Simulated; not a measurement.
# AlGaN$_{2}$ (P3m1), clamped-ion strain scan

Theory: DFT LDA, scalar-relativistic, plane waves, PAW. Cutoff 420 eV, Γ-centred 12×12×6 k-points, Gaussian smearing of 0.05 eV. No spin polarisation. Energies are free energies at this smearing, counted from the undisturbed cell; pressure is positive in compression.

Zero of the scan (relaxed at this level; it needn't be the usual structure):

```
Al Ga N
1.0
     3.11940    0.00000    0.00000
    -1.55970    2.70148    0.00000
     0.00000    0.00000    5.05209
Al Ga N
1 1 2
Direct
  0.00000 0.00000 0.99952
  0.66667 0.33333 0.49720
  0.66667 0.33333 0.11284
  0.00000 0.00000 0.62684
```

The cell is strained by ε times the Voigt pattern (0, 0, 0, 0, 0, 1) (xx, yy, zz, yz, xz, xy; engineering shear) with fractional coordinates fixed.

```tsv
ε	ΔE (meV/atom)
-0.0400	9.2
-0.0200	2.3
0.0000	0.0
0.0100	0.6
0.0150	1.3
0.0250	3.6
0.0300	5.2
0.0350	7.0
```

(1) Predict the gap on the mesh (eV) at each point.

## Answers

(1)
```
      ε  gap on the mesh (eV)
-0.0400                  2.97
-0.0200                  3.04
 0.0000                  3.09
 0.0100                  3.06
 0.0150                  3.05
 0.0250                  3.02
 0.0300                  3.01
 0.0350                  2.99
```

Timing: 8 of the runs behind this (LDA single point; inputs of 4 atoms) took 6.2 to 83 s of wall time each (median 67 s), on 1 to 2 threads of AMD EPYC (Zen 3) or Intel Xeon at 2.5 GHz (Skylake/Cascade Lake). The hosts were shared, and the program was a development build.
